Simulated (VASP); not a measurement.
# Si (P6/mmm) in VASP: single point with PBEsol+D3(BJ)

Aim: the single point of Si with PBEsol+D3(BJ).

Program: VASP 6.6.1. These are calculated values, not measurements. Logs are shortened: lines on timing, memory, paths and dates and some standing lists are left out, and cuts for length are marked.

**1. The cell of the first run**

The structure is hexagonal, space group P6/mmm (No. 191). Conventional cell: a = 4.108 Å, b = 4.108 Å, c = 4.408 Å, α = 90.00°, β = 90.00°, γ = 120.00°. Si (site symmetry 6/mmm) has 8 Si at 4.11 to 4.41 Å within 5.4 Å.

**2. Single point, PBEsol+D3(BJ)**

INCAR

```
PREC = Accurate
ENCUT = 500
EDIFF = 1E-6
ISMEAR = 1
SIGMA = 0.05
LREAL = False
LASPH = True
NELM = 120
ALGO = Normal
ISIF = 2
LWAVE = False
LCHARG = False
GGA = PS
IVDW = 12
NBANDS = 8
GGA_COMPAT = False
```

KPOINTS

```
regular mesh
0
Gamma
  8 8 7
```

POSCAR

```
Si
1.0
    4.1079182500      0.0000000000      0.0000000000
   -2.0539591200      3.5575615600      0.0000000000
    0.0000000000      0.0000000000      4.4084838300
Si
1
Direct
    0.3333333333      0.6666666667      0.5000000000
```

Potentials or basis: VASP PAW PBE potentials, release 64 (Si).

The run is started by

```bash
> cat potpaw_PBE.64/Si/POTCAR > POTCAR
> mpirun -np 1 vasp_std > vasp.out
```

OUTCAR:

```text
PREC = Accurate
   ENCUT = 500
   EDIFF = 1E-6
   ISMEAR = 1
   LREAL = False
   LASPH = True
   NELM = 120
   ISIF = 2
   GGA = PS
   IVDW = 12
 IVDW          = 12

 ion  position               nearest neighbor table
   1  0.333  0.667  0.500-

  LATTYP: Found a hexagonal cell.
 ALAT       =     4.1079182500
 C/A-ratio  =     1.0731673713

  Lattice vectors:

 A1 = (   4.1079182500,   0.0000000000,   0.0000000000)
 A2 = (  -2.0539591200,   3.5575615600,   0.0000000000)
 A3 = (   0.0000000000,   0.0000000000,   4.4084838300)

Analysis of symmetry for initial positions (statically):
=====================================================================
 Subroutine PRICEL returns:
 Original cell was already a primitive cell.

 Routine SETGRP: Setting up the symmetry group for a
 hexagonal supercell.

 Subroutine GETGRP returns: Found 24 space group operations
 (whereof 12 operations were pure point group operations)
 out of a pool of 24 trial point group operations.

The static configuration has the point symmetry D_3h.
 The point group associated with its full space group is D_6h.

Analysis of symmetry for dynamics (positions and initial velocities):
=====================================================================
 Subroutine PRICEL returns:
 Original cell was already a primitive cell.

 Routine SETGRP: Setting up the symmetry group for a
 hexagonal supercell.

 Subroutine GETGRP returns: Found 24 space group operations
 (whereof 12 operations were pure point group operations)
 out of a pool of 24 trial point group operations.

The dynamic configuration has the point symmetry D_3h.
 The point group associated with its full space group is D_6h.

 Subroutine INISYM returns: Found 24 space group operations
 (whereof 12 operations are pure point group operations),
 and found     1 'primitive' translations

----------------------------------------------------------------------------------------

                                     Primitive cell

  volume of cell :      64.4263

  direct lattice vectors                    reciprocal lattice vectors
     4.107918250  0.000000000  0.000000000     0.243432303  0.140545705  0.000000000
    -2.053959120  3.557561560  0.000000000     0.000000000  0.281091411  0.000000000
     0.000000000  0.000000000  4.408483830     0.000000000  0.000000000  0.226835356

  length of vectors
     4.107918250  4.107918246  4.408483830     0.281091411  0.281091411  0.226835356

  position of ions in fractional coordinates (direct lattice)
     0.333333333  0.666666667  0.500000000

  ion indices of the primitive-cell ions
   primitive index   ion index
                 1           1

----------------------------------------------------------------------------------------

 KPOINTS: regular mesh

Automatic generation of k-mesh.
 Grid dimensions read from file:
 generate k-points for:    8    8    7

 Generating k-lattice:

  Cartesian coordinates                     Fractional coordinates (reciprocal lattice)
     0.030429038  0.017568213  0.000000000     0.125000000  0.000000000  0.000000000
     0.000000000  0.035136426  0.000000000     0.000000000  0.125000000  0.000000000
     0.000000000  0.000000000  0.032405051     0.000000000  0.000000000  0.142857143

  Length of vectors
     0.035136426  0.035136426  0.032405051

  Shift w.r.t. Gamma in fractional coordinates (k-lattice)
     0.000000000  0.000000000  0.000000000

 Subroutine IBZKPT returns following result:
 ===========================================

 Found     40 irreducible k-points:

 Following reciprocal coordinates:
            Coordinates               Weight
  0.000000  0.000000  0.000000      1.000000
  0.125000 -0.000000  0.000000      6.000000
  0.250000 -0.000000  0.000000      6.000000
  0.375000 -0.000000  0.000000      6.000000
  0.500000 -0.000000  0.000000      3.000000
  0.125000  0.125000  0.000000      6.000000
[... 16 lines left out ...]
  0.250000 -0.000000  0.285714     12.000000
  0.375000 -0.000000  0.285714     12.000000
 [... further k-points ...]
   k-points           NKPTS =     40   k-points in BZ     NKDIM =     40   number of bands    NBANDS=      8
   number of dos      NEDOS =    301   number of ions     NIONS =      1
   total plane-waves  NPLWV =  28800
   dimension x,y,z NGX =    30 NGY =   30 NGZ =   32
   dimension x,y,z NGXF=    60 NGYF=   60 NGZF=   64
   ions per type =               1
   NGX,Y,Z   is equivalent  to a cutoff of  12.14, 12.14, 12.07 a.u.
   NGXF,Y,Z  is equivalent  to a cutoff of  24.28, 24.28, 24.13 a.u.
 SYSTEM =  unknown system
   PREC   = accura    normal or accurate (medium, high low for compatibility)
   ISTART =      0    job   : 0-new  1-cont  2-samecut
   ICHARG =      2    charge: 1-file 2-atom 10-const
   ISPIN  =      1    spin polarized calculation?
   LNONCOLLINEAR =      F non collinear calculations
   LSORBIT =      F    spin-orbit coupling
   LASPH  =      T    aspherical Exc in radial PAW
   ENCUT  =  500.0 eV  36.75 Ry    6.06 a.u.   7.49  7.49  8.04*2*pi/ulx,y,z
   NELM   =    120;   NELMIN=  2; NELMDL= -5     # of ELM steps
   EDIFF  = 0.1E-05   stopping-criterion for ELM
   LREAL  =      F    real-space projection
   EDIFFG = 0.1E-04   stopping-criterion for IOM
   NSW    =      0    number of steps for IOM
   IBRION =     -1    ionic relax: 0-MD 1-quasi-New 2-CG
   NFREE  =      0    steps in history (QN), initial steepest desc. (CG)
   ISIF   =      2    stress and relaxation
   ISYM   =      2    0-nonsym 1-usesym 2-fastsym
   POTIM  = 0.5000    time-step for ionic-motion
   TEBEG  =    0.0;   TEEND  =   0.0 temperature during run
   PSTRESS=    0.0 pullay stress
   NELECT =       4.0000    total number of electrons
   NUPDOWN=      -1.0000    fix difference up-down
   EMIN   =  10.00;   EMAX   =-10.00  energy-range for DOS
   EFERMI =   0.00;   METHOD = LEGACY
   ISMEAR =     1;   SIGMA  =   0.05  broadening in eV -4-tet -1-fermi 0-gaus
   EFERMI_NEDOS =   21; number of points for ismear=-14 and -15
   IALGO  =     38    algorithm
   IMIX   =      4    mixing-type and parameters
     AMIX     =   0.40;   BMIX     =  1.00
     AMIX_MAG =   1.60;   BMIX_MAG =  1.00
  volume/ion in A,a.u.               =      64.43       434.77
  Fermi-wavevector in a.u.,A,eV,Ry     =   0.648247  1.225009  5.717492  0.420224
  Thomas-Fermi vector in A             =   1.716817
   LORBIT       =      0    0 simple, 1 ext, 2 COOP (PROOUT), +10 PAW based schemes
   GGA     = PS    functional components
   LHFCALC =     F    Hartree Fock is set to
   AEXX    =    0.0000 exact exchange contribution
   IVDW    =    12    specifies the selected vdW correction
   LEPSILON=     F    determine dielectric tensor
   LRPA    =     F    only Hartree local field effects (RPA)
 non-spin polarized calculation
 Methfessel and Paxton  Order N= 1 SIGMA  =   0.05
  energy-cutoff  :      500.00
  volume of cell :       64.43
 maximum number of plane-waves:      1660
 NGX is ok and might be reduce to    30
   NGX = 15   NGY = 15   NGZ = 17

 number of electron       4.0000000 magnetization

 Free energy of the ion-electron system (eV)
  ---------------------------------------------------
  ext. energy  EPLUGINS =         0.00000000
  ---------------------------------------------------
  free energy    TOTEN  =        -2.00481434 eV

  energy without entropy =       -2.00293031  energy(sigma->0) =       -2.00418633

 E-fermi :  -1.1489     XC(G=0):  -6.0088

 val. band max:       -1.1549684722   @ k =   0.2500   0.2500   0.4286
 cond. band min:      -1.1438509029   @ k =   0.3750   0.1250   0.4286
 fundamental gap:      0.0111175692
 Fermi energy:        -1.1489286778

 k-point     1 :       0.0000    0.0000    0.0000
  band No.  band energies     occupation
      1      -8.2827      2.00000
      2      -0.2373     -0.00000
      3       1.0493      0.00000
      4       1.0493      0.00000
      5       3.2164      0.00000
      6       5.2028      0.00000
      7       7.2195      0.00000
      8       7.2195      0.00000

 k-point     2 :       0.1250   -0.0000    0.0000
  band No.  band energies     occupation
      1      -8.1771      2.00000
      2      -0.1524     -0.00000
      3       0.3151      0.00000
      4       0.9053      0.00000
      5       3.5127      0.00000
      6       5.6743      0.00000
      7       6.6812      0.00000
      8       7.6680      0.00000

 k-point     3 :       0.2500   -0.0000    0.0000
  band No.  band energies     occupation
      1      -7.8925      2.00000
      2      -0.9504     -0.00000
      3       0.0706      0.00000
      4       0.6025      0.00000
      5       4.0411      0.00000
      6       5.2731      0.00000
      7       7.4315      0.00000
      8       8.0378      0.00000

 k-point     4 :       0.3750   -0.0000    0.0000
  band No.  band energies     occupation
      1      -7.5482      2.00000
      2      -1.9914      2.00000
      3       0.3262      0.00000
      4       0.3447      0.00000
      5       4.3377      0.00000
      6       5.1654      0.00000
      7       7.0423      0.00000
      8       7.5759      0.00000

 k-point     5 :       0.5000   -0.0000    0.0000
  band No.  band energies     occupation
      1      -7.3790      2.00000
      2      -2.4056      2.00000
      3       0.2477      0.00000
      4       0.4448      0.00000
      5       4.2316      0.00000
      6       5.6879      0.00000
      7       6.6713      0.00000
      8       6.9502      0.00000

 k-point     6 :       0.1250    0.1250    0.0000
  band No.  band energies     occupation
      1      -7.9812      2.00000
      2      -0.5381     -0.00000
      3       0.0022      0.00000
      4       0.5395      0.00000
      5       3.9191      0.00000
      6       6.1052      0.00000
      7       6.3442      0.00000
      8       8.4477      0.00000

 k-point     7 :       0.2500    0.1250    0.0000
  band No.  band energies     occupation
      1      -7.6597      2.00000
      2      -1.5271      2.00000
      3       0.0415      0.00000
      4       0.2457      0.00000
      5       4.5512      0.00000
      6       5.5749      0.00000
      7       7.3514      0.00000
      8       7.4752      0.00000
[... 133 lines left out ...]
 k-point    20 :       0.3750    0.2500    0.1429
  band No.  band energies     occupation
      1      -7.2238      2.00000
      2      -1.9070      2.00000
      3      -1.1270      0.33081
      4       0.1488      0.00000
      5       5.6030      0.00000
      6       6.0468      0.00000
      7       6.7214      0.00000
      8       7.4266      0.00000

 k-point    21 :       0.0000    0.0000    0.2857
  band No.  band energies     occupation
      1      -8.0980      2.00000
      2      -1.6862      2.00000
      3       1.1510      0.00000
      4       1.1510      0.00000
      5       4.9382      0.00000
      6       6.1492      0.00000
      7       7.4987      0.00000
      8       7.4987      0.00000

 k-point    22 :       0.1250   -0.0000    0.2857
  band No.  band energies     occupation
      1      -7.9949      2.00000
      2      -1.5719      2.00000
      3       0.4799      0.00000
      4       1.0138      0.00000
      5       5.2433      0.00000
      6       6.3032      0.00000
      7       7.0387      0.00000
      8       7.9306      0.00000

 k-point    23 :       0.2500   -0.0000    0.2857
  band No.  band energies     occupation
      1      -7.7179      2.00000
      2      -1.2705      2.00312
      3      -0.7241     -0.00000
      4       0.7231      0.00000
      5       4.9994      0.00000
      6       5.5844      0.00000
      7       7.5554      0.00000
      8       8.2901      0.00000

 k-point    24 :       0.3750   -0.0000    0.2857
  band No.  band energies     occupation
      1      -7.3848      2.00000
      2      -1.7672      2.00000
      3      -0.8516     -0.00000
      4       0.4739      0.00000
      5       4.2702      0.00000
      6       4.9158      0.00000
      7       7.5626      0.00000
      8       8.1783      0.00000

 [... further k-points ...]

------------------------ aborting loop because EDIFF is reached ----------------------------------------

 Edisp (eV)   -0.16873

 E8    (eV) :    -0.1067

  FORCE on cell =-STRESS in cart. coord.  units (eV):
  Direction    XX          YY          ZZ          XY          YZ          ZX
  --------------------------------------------------------------------------------------
  -------------------------------------------------------------------------------------
  Total      -3.03775    -3.03775    -1.63631    -0.00000     0.00000     0.00000
  in kB     -75.54389   -75.54389   -40.69237    -0.00000     0.00000     0.00000
  external pressure =      -63.93 kB  Pullay stress =        0.00 kB

 VOLUME and BASIS-vectors are now :
 -----------------------------------------------------------------------------
  energy-cutoff  :      500.00
  volume of cell :       64.43
      direct lattice vectors                 reciprocal lattice vectors
     4.107918250  0.000000000  0.000000000     0.243432303  0.140545705  0.000000000
    -2.053959120  3.557561560  0.000000000     0.000000000  0.281091411  0.000000000
     0.000000000  0.000000000  4.408483830     0.000000000  0.000000000  0.226835356

 POSITION                                       TOTAL-FORCE (eV/Angst)
 -----------------------------------------------------------------------------------
      0.00000      2.37171      2.20424         0.000000      0.000000      0.000000
 -----------------------------------------------------------------------------------
    total drift:                                0.000000     -0.000000      0.000000

  FREE ENERGIE OF THE ION-ELECTRON SYSTEM (eV)
  ---------------------------------------------------
  free  energy   TOTEN  =        -2.1735466631 eV

  energy  without entropy=       -2.1716626344  energy(sigma->0) =       -2.17291865
```

It took 6.4 s on 1 thread of Intel Xeon 6975P-C (Granite Rapids), shared host; peak memory 0.18 GiB.

Results:

| Quantity | Value |
| --- | --- |
| Free energy | -2.1735 eV |
| Pressure | -6.4 GPa |
| Band gap on the k mesh | zero (band 2 reaches -0.15 eV, above the bottom of band 3 at -1.35 eV) |
| Dispersion energy per atom | -0.169 eV |

Caveat: the PAW data sets were made with another functional, which shifts forces and pressure a little; pairwise dispersion overbinds metals, which lowers pressure and volume.
